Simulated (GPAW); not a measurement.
# TiZn3 (Pm-3m) in GPAW: notebook

Aim: see how the results for TiZn3 move with the level of theory and the settings. Levels: PBE, PBE+U. Tasks: single point.

All numbers are computed with GPAW 26.7.0; they aren't measurements. Logs are shortened: lines on timing, memory, paths and dates and some standing lists are left out, and cuts for length are marked. The log counts tension as positive stress, the text compression.

## 1. The crystal as given

The structure is cubic, space group Pm-3m (No. 221). The conventional cell has a = 3.881 Å, b = 3.881 Å, c = 3.881 Å, α = 90.00°, β = 90.00°, γ = 90.00°. Zn (site symmetry 4/mmm) has 8 Zn at 2.74 Å and 4 Ti at 2.74 Å as nearest neighbours. Ti (site symmetry m-3m) has 12 Zn at 2.74 Å as nearest neighbours.

The cell comes from a database or a generator and needn't be the stable form of this composition.

## 2. Single point, PBE

run.py reads:

```python
from ase import Atoms
from ase.dft.bandgap import bandgap
from ase.io import write
from ase.units import GPa
from gpaw import GPAW, PW

atoms = Atoms(['Zn', 'Zn', 'Zn', 'Ti'],
              cell=[[3.88083322, 0.0, 0.0],
                    [0.0, 3.88083322, 0.0],
                    [0.0, 0.0, 3.88083322]],
              scaled_positions=[[0.5, 0.0, 0.5],
                                [0.5, 0.5, 0.0],
                                [0.0, 0.5, 0.5],
                                [0.0, 0.0, 0.0]],
              pbc=True)

calc = GPAW(mode=PW(600),
            xc='PBE',
            kpts={'size': (5, 5, 5), 'gamma': True},
            occupations={'name': 'fermi-dirac', 'width': 0.05},
            nbands=40,
            convergence={'density': 1e-05, 'energy': 1e-05},
            maxiter=150,
            txt='gpaw.txt')
atoms.calc = calc
energy = atoms.get_potential_energy()
forces = atoms.get_forces()
stress = atoms.get_stress()
calc.write('gs.gpw')
write('result.traj', atoms)
print(f'Energy: {energy:.6f} eV')
print('Forces (eV/A):')
print(forces.round(4))
print('Stress (GPa):', (stress / GPa).round(3))
print('Fermi level:', round(calc.get_fermi_level(), 4), 'eV')
print(f'Gap: {bandgap(calc)[0]:.4f} eV, direct: {bandgap(calc, direct=True)[0]:.4f} eV')
```

Potentials or basis: GPAW PAW data sets (gpaw-data 1.2.1), pw.

Started as:

```bash
OMP_NUM_THREADS=1 python run.py
```

gpaw.txt:

```text
__  _  _
 | _ |_)|_||  |
 |__||  | ||/\| - 26.7.0

Input parameters:
  mode=PW(ecut=600.0),
  convergence={'density': 1e-05, 'energy': 1e-05},
  kpts=MonkhorstPack(size=(5, 5, 5), gamma=True),
  maxiter=150,
  nbands=40,
  occupations=Occupations(name='fermi-dirac', width=0.05),
  xc=XC(name='PBE')

Diagonalizing LCAO Hamiltonian
Converting LCAO to pw mode
   .---------.
  /|         |
 * |         |
 |Zn         |
 | |  Zn     |
 | .---------.
 |/    Zn   /
 Ti--------*

Atoms  # Å, Bohr magnetons
|   | symbol |        x |        y |        z |    initial magnetic moments |
|---|--------|----------|----------|----------|-----------------------------|
| 0 |     Zn | 1.940417 | 0.000000 | 1.940417 | ( 0.0000,  0.0000,  0.0000) |
| 1 |     Zn | 1.940417 | 1.940417 | 0.000000 | ( 0.0000,  0.0000,  0.0000) |
| 2 |     Zn | 0.000000 | 1.940417 | 1.940417 | ( 0.0000,  0.0000,  0.0000) |
| 3 |     Ti | 0.000000 | 0.000000 | 0.000000 | ( 0.0000,  0.0000,  0.0000) |

Unit cell  # Å
| periodic |        x |        y |        z |  lengths |    angles |
|----------|----------|----------|----------|----------|-----------|
|      yes | 3.880833 | 0.000000 | 0.000000 | 3.880833 | 90.000000 |
|      yes | 0.000000 | 3.880833 | 0.000000 | 3.880833 | 90.000000 |
|      yes | 0.000000 | 0.000000 | 3.880833 | 3.880833 | 90.000000 |

Number of symmetries: 48
Symmetry operations  # r_c * U_cc + t_c -> r_c
|    | kind |            matrix            |
|----|------|------------------------------|
|  0 |  E   |  1, 0, 0,  0, 1, 0,  0, 0, 1 |
|  1 |  σ   |  1, 0, 0,  0, 1, 0,  0, 0,-1 |
|  2 |  σ   |  1, 0, 0,  0, 0, 1,  0, 1, 0 |
|  3 |  C4  |  1, 0, 0,  0, 0, 1,  0,-1, 0 |
|  4 |  C4  |  1, 0, 0,  0, 0,-1,  0, 1, 0 |
|  5 |  σ   |  1, 0, 0,  0, 0,-1,  0,-1, 0 |
|  6 |  σ   |  1, 0, 0,  0,-1, 0,  0, 0, 1 |
|  7 |  C2  |  1, 0, 0,  0,-1, 0,  0, 0,-1 |
|  8 |  σ   |  0, 1, 0,  1, 0, 0,  0, 0, 1 |
|  9 |  C2  |  0, 1, 0,  1, 0, 0,  0, 0,-1 |
| 10 |  C3  |  0, 1, 0,  0, 0, 1,  1, 0, 0 |
| 11 |  S6  |  0, 1, 0,  0, 0, 1, -1, 0, 0 |
| 12 |  S6  |  0, 1, 0,  0, 0,-1,  1, 0, 0 |
| 13 |  C3  |  0, 1, 0,  0, 0,-1, -1, 0, 0 |
| 14 |  C4  |  0, 1, 0, -1, 0, 0,  0, 0, 1 |
| 15 |  S4  |  0, 1, 0, -1, 0, 0,  0, 0,-1 |
| 16 |  C3  |  0, 0, 1,  1, 0, 0,  0, 1, 0 |
| 17 |  S6  |  0, 0, 1,  1, 0, 0,  0,-1, 0 |
| 18 |  σ   |  0, 0, 1,  0, 1, 0,  1, 0, 0 |
| 19 |  C4  |  0, 0, 1,  0, 1, 0, -1, 0, 0 |
| 20 |  C2  |  0, 0, 1,  0,-1, 0,  1, 0, 0 |
| 21 |  S4  |  0, 0, 1,  0,-1, 0, -1, 0, 0 |
| 22 |  S6  |  0, 0, 1, -1, 0, 0,  0, 1, 0 |
| 23 |  C3  |  0, 0, 1, -1, 0, 0,  0,-1, 0 |
| 24 |  S6  |  0, 0,-1,  1, 0, 0,  0, 1, 0 |
| 25 |  C3  |  0, 0,-1,  1, 0, 0,  0,-1, 0 |
| 26 |  C4  |  0, 0,-1,  0, 1, 0,  1, 0, 0 |
| 27 |  σ   |  0, 0,-1,  0, 1, 0, -1, 0, 0 |
| 28 |  S4  |  0, 0,-1,  0,-1, 0,  1, 0, 0 |
| 29 |  C2  |  0, 0,-1,  0,-1, 0, -1, 0, 0 |
| 30 |  C3  |  0, 0,-1, -1, 0, 0,  0, 1, 0 |
| 31 |  S6  |  0, 0,-1, -1, 0, 0,  0,-1, 0 |
| 32 |  C4  |  0,-1, 0,  1, 0, 0,  0, 0, 1 |
| 33 |  S4  |  0,-1, 0,  1, 0, 0,  0, 0,-1 |
| 34 |  S6  |  0,-1, 0,  0, 0, 1,  1, 0, 0 |
| 35 |  C3  |  0,-1, 0,  0, 0, 1, -1, 0, 0 |
| 36 |  C3  |  0,-1, 0,  0, 0,-1,  1, 0, 0 |
| 37 |  S6  |  0,-1, 0,  0, 0,-1, -1, 0, 0 |
| 38 |  σ   |  0,-1, 0, -1, 0, 0,  0, 0, 1 |
| 39 |  C2  |  0,-1, 0, -1, 0, 0,  0, 0,-1 |
| 40 |  σ   | -1, 0, 0,  0, 1, 0,  0, 0, 1 |
| 41 |  C2  | -1, 0, 0,  0, 1, 0,  0, 0,-1 |
| 42 |  C2  | -1, 0, 0,  0, 0, 1,  0, 1, 0 |
| 43 |  S4  | -1, 0, 0,  0, 0, 1,  0,-1, 0 |
| 44 |  S4  | -1, 0, 0,  0, 0,-1,  0, 1, 0 |
| 45 |  C2  | -1, 0, 0,  0, 0,-1,  0,-1, 0 |
| 46 |  C2  | -1, 0, 0,  0,-1, 0,  0, 0, 1 |
| 47 |  i   | -1, 0, 0,  0,-1, 0,  0, 0,-1 |

BZ-sampling:
  Number of BZ points: 125
  Number of IBZ points: 10

  Monkhorst-Pack size: [5, 5, 5]
  Monkhorst-Pack shift: [0, 0, 0]

K-points  # in reciprocal-cell coordinates
|   |                                coordinates |     weight |
|---|--------------------------------------------|------------|
| 0 | (  0.00000000,   0.00000000,   0.00000000) | 0.00800000 |
| 1 | (  0.20000000,   0.00000000,   0.00000000) | 0.04800000 |
| 2 | (  0.20000000,   0.20000000,   0.00000000) | 0.09600000 |
| 3 | (  0.20000000,   0.20000000,   0.20000000) | 0.06400000 |
| 4 | (  0.40000000,   0.00000000,   0.00000000) | 0.04800000 |
| 5 | (  0.40000000,   0.20000000,   0.00000000) | 0.19200000 |
| 6 | (  0.40000000,   0.20000000,   0.20000000) | 0.19200000 |
| 7 | (  0.40000000,   0.40000000,   0.00000000) | 0.09600000 |
| 8 | (  0.40000000,   0.40000000,   0.20000000) | 0.19200000 |
| 9 | (  0.40000000,   0.40000000,   0.40000000) | 0.06400000 |

Plane wave coefficients: 1961
Cutoff: 600.0 eV

Spin-components: 1 (collinear spins)
Bands:           40
Projectors:      24
Spin-degeneracy: 2
Datatype:        complex128

Parallelization:
  kpt:    1
  domain: 1
  band:   1

Density:
  Valence electrons: 48.0
  Components: 1
  Grid points: [24 24 24]
  Charge: 0.0  # |e|

Potential:
  Grid points: [24 24 24]

species:
  Zn:
    name:    Zinc
    Z:       30.0
    valence: 12
    core:    18
    charge:  0.0  # [|e|]
    compensation charges:
      type: gauss
      rc: 0.37  # [Å]
      lmax: 2
    cutoffs:
      filter: 2.14  # [Å]
      core: 2.28  # [Å]
    projectors
    | kind |    occ | energy [eV] | rcut [Å] |
    |------|--------|-------------|----------|
    |   4s |  2.000 |      -5.977 |    1.286 |
    |   4p |  0.000 |      -1.117 |    1.270 |
    |   3d | 10.000 |     -10.142 |    1.180 |
    |    s |        |      21.234 |    1.286 |
    |    p |        |      26.095 |    1.270 |
    |    d |        |      17.070 |    1.180 |

    Using partial waves for Zn as LCAO basis

  Ti:
    name:    Titanium
    Z:       22.0
    valence: 12
    core:    10
    charge:  0.0  # [|e|]
    compensation charges:
      type: gauss
      rc: 0.38  # [Å]
      lmax: 2
    cutoffs:
      filter: 2.23  # [Å]
      core: 1.02  # [Å]
    projectors
    | kind |    occ | energy [eV] | rcut [Å] |
    |------|--------|-------------|----------|
    |   3s |  2.000 |     -62.623 |    1.270 |
    |   4s |  2.000 |      -4.466 |    1.270 |
    |   3p |  6.000 |     -38.862 |    1.058 |
    |   4p |  0.000 |      -1.466 |    1.058 |
    |   3d |  2.000 |      -4.258 |    1.058 |
    |    d |        |      22.953 |    1.058 |

    Using partial waves for Ti as LCAO basis

Reference energy: -169807.994240  # eV

eigensolver:
  PPCG
  Converge bands: occupied
  niter=2

density mixing:
  MSR1-Mixer
  Pratt-step length: 0.05
  Maximum mixing coefficient: 0.75
  Old densities: 10
  SVD Regularization: 0.005
  Good broyden scale: 1.0
  Trust region scale: 1.0
  Backstep threshold: 4.0
  History deletion threshold: 6.0
  Fourier metric: weight=20.0, sigma=0.015

occupation numbers:
  Fermi-Dirac:
    width: 0.0500  # eV

poisson solver:
  ecut: 4800.0  # eV

xc functional:
  name: PBE with 2 nearest neighbor stencil

convergence criteria:
[... 6 lines left out ...]
|iter     | |      energy | eigst |  dens |
|---------|-|-------------|-------|-------|
|iter:   1| |  -11.849138 | +0.30 |       |
|iter:   2| |  -11.568330 | -1.54 | -1.31 |
|iter:   3| |  -10.999512 | -1.39 | -1.38 |
|iter:   4| |  -10.962634 | -2.52 | -1.76 |
|iter:   5| |  -10.962898 | -3.11 | -2.01 |
|iter:   6| |  -10.966038 | -3.33 | -2.43 |
|iter:   7| |  -10.966373 | -3.81 | -3.06 |
|iter:   8| |  -10.966387c| -5.94 | -3.81 |
|iter:   9| |  -10.966390c| -6.18 | -4.07 |
|iter:  10| |  -10.966389c| -7.88c| -4.87 |
|iter:  11| |  -10.966389c| -9.02c| -5.42c|

Converged in 11 steps
Energy contributions relative to reference atoms: (reference = -169807.994240)

Energy contributions:
  Kinetic:           0.272540
  Coulomb:           5.300947
  Zero:             -0.114966
  External:          0.000000
  Xc:              -16.407859
  Entropy:          -0.034105
  Spinorbit:         0.000000
  ----------------------------
  Free energy:     -10.983442
  Extrapolated:    -10.966389

dipole moment: (-19.827603, -19.827603, -19.827603)  # |e|*Ang

Fermi level: 7.431
Eigenvalues  # (at kpt = [0.000, 0.000, 0.000])
| band index |      eig [eV] | occ [0-2] |
|------------|---------------|-----------|
|          0 |       -49.244 |     2.000 |
|        ... |               |           |
|         14 |         0.894 |     2.000 |
|         15 |         0.894 |     2.000 |
|         16 |         1.092 |     2.000 |
|         17 |         1.173 |     2.000 |
|         18 |         1.173 |     2.000 |
|         19 |         1.173 |     2.000 |
[... 8 lines left out ...]
|         28 |        13.083 |     0.000 |
|         29 |        13.083 |     0.000 |
|        ... |               |           |
|         39 |        25.513 |     0.000 |

No gap
No difference between direct/indirect transitions

Forces  # eV/Ang
|        x |        y |        z |
|----------|----------|----------|
| -0.00000 | -0.00000 |  0.00000 |  # Zn   0
| -0.00000 |  0.00000 | -0.00000 |  # Zn   1
|  0.00000 | -0.00000 |  0.00000 |  # Zn   2
| -0.00000 | -0.00000 |  0.00000 |  # Ti   3

Stress tensor  # eV/Ang^3
|         x |         y |         z |
|-----------|-----------|-----------|
| -0.019587 |  0.000000 |  0.000000 |
|  0.000000 | -0.019587 |  0.000000 |
|  0.000000 |  0.000000 | -0.019587 |

# Writing to gs.gpw (mode='')
```

Wall time 24 s (1 thread of Arm Neoverse V1, shared host); peak memory 0.17 GiB.

What came out:

```yaml
Free_energy: -10.9834 eV
Pressure: 3.1 GPa
Band_gap_on_the_k_mesh: none (metal or under the smearing width)
```

## 3. Single point, PBE+U

run.py: that of step 2 with these lines changed.

```diff
@@ -20,2 +20,3 @@
             occupations={'name': 'fermi-dirac', 'width': 0.05},
+            setups={'Ti': ':d,2.0'},
             nbands=40,
```

Potentials or basis: GPAW PAW data sets (gpaw-data 1.2.1), pw.

Started as:

```bash
OMP_NUM_THREADS=1 python run.py
```

Run time: 24 s. Hardware: 1 thread of Arm Neoverse V1, shared host; peak memory 0.17 GiB.

Results (log left out):

```
Free energy            : -9.3259 eV
Pressure               : 3.8 GPa
Band gap on the k mesh : none (metal or under the smearing width)
```

Levels at points of the mesh, in eV from the Fermi level:
| k point | band 21 | band 22 | band 23 | band 24 | band 25 | band 26 | band 27 | band 28 |
| --- | --- | --- | --- | --- | --- | --- | --- | --- |
| (0.00, 0.00, 0.00) | -0.66 | -0.66 | 0.17 | 0.17 | 0.17 | 1.62 | 1.62 | 1.62 |

Caveat: U without spin polarisation on a metal has little footing; the U is typed as a test and isn't derived for this compound.
